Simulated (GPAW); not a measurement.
Wanted: an ASE script for a GPAW 26.7.0 run.

```yaml
Task: single point
Functional: PBE
Potentials_or_basis: GPAW PAW data sets (gpaw-data 1.2.1)
Cutoff: 800 eV
Basis: pw
k_mesh: 10 × 10 × 10
Occupations: gaussian, width 0.023 eV
Spin: no spin polarisation
Maxiter: 150
```

The structure of NbC (Niobocarbide) lies in NbC.xyz:

```xyz
2
Lattice="0.0000000000 2.2345500000 2.2345500000 2.2345500000 0.0000000000 2.2345500000 2.2345500000 2.2345500000 0.0000000000" Properties=species:S:1:pos:R:3 pbc="T T T"
Nb     0.0000000000      0.0000000000      0.0000000000
C      2.2345500000      2.2345500000      2.2345500000
```

The input as run:

run.py

```python
from ase.dft.bandgap import bandgap
from ase.io import read, write
from ase.units import Bohr, GPa
from gpaw import GPAW, PW
from gpaw.elf import elf_from_dft_calculation

atoms = read('NbC.xyz')

calc = GPAW(mode=PW(800),
            xc='PBE',
            kpts={'size': (10, 10, 10), 'gamma': True},
            occupations={'name': 'methfessel-paxton', 'order': 0, 'width': 0.023},
            nbands=19,
            convergence={'density': 1e-05, 'energy': 1e-05},
            maxiter=150,
            txt='gpaw.txt')
atoms.calc = calc
energy = atoms.get_potential_energy()
forces = atoms.get_forces()
stress = atoms.get_stress()
calc.write('gs.gpw')
write('result.traj', atoms)
print(f'Energy: {energy:.6f} eV')
print('Forces (eV/A):')
print(forces.round(4))
print('Stress (GPa):', (stress / GPa).round(3))
print('Fermi level:', round(calc.get_fermi_level(), 4), 'eV')
print(f'Gap: {bandgap(calc)[0]:.4f} eV, direct: {bandgap(calc, direct=True)[0]:.4f} eV')

# fields on the real-space grid
write('density.cube', atoms, data=calc.get_pseudo_density() * Bohr**3)
write('potential.cube', atoms, data=calc.get_electrostatic_potential())
write('elf.cube', atoms, data=elf_from_dft_calculation(calc).data)
```

Potentials or basis: GPAW PAW data sets (gpaw-data 1.2.1), pw.

Run with:

```bash
$ OMP_NUM_THREADS=1 python run.py
```

Results of the run:

```
Pressure               : 1.6 GPa
Band gap on the k mesh : none (metal or under the smearing width)
```

Run time: 23 s on 1 thread of Arm Neoverse V1 (shared host), peak memory 0.18 GiB.
